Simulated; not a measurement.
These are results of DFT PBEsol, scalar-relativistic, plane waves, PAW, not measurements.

Settings: cutoff 420 eV, Γ-centred mesh 9×9×8 on the computed 5-atom cell, Gaussian smearing of 0.10 eV; no spin polarisation.

```xyz
5
Lattice="4.2600 0.0000 0.0000 -2.1300 3.6893 0.0000 0.0000 0.0000 4.9795" Properties=species:S:1:pos:R:3 pbc="T T T"
Sr    0.0000    0.0000    0.0000
Ga    0.0000    2.4595    2.3210
Ga    2.1300    1.2298    2.6585
H     0.0000    2.4595    0.6318
H     2.1300    1.2298    4.3477
```

Q: Is this geometry at equilibrium? Which atom feels the largest force?

A: It isn't. Atom 4 (H) feels (0.00, 0.00, -0.15) eV/Å, 0.151 eV/Å in size, and symmetry-related atoms feel the same size.

Q: Give all forces and the stress.

A:
```csv
atom,Fx,Fy,Fz
Sr1,0.000,0.000,0.000
Ga2,0.000,0.000,0.073
Ga3,0.000,0.000,-0.073
H4,0.000,0.000,-0.151
H5,0.000,0.000,0.151
```
Stress (GPa, compression positive):
```
 1.99  0.00  0.00
 0.00  1.99  0.00
 0.00  0.00 -3.67
```

Run time: the PBEsol single point behind this (5 atoms in its input) took 8.4 s on one thread (processor not recorded). The program was a development build.
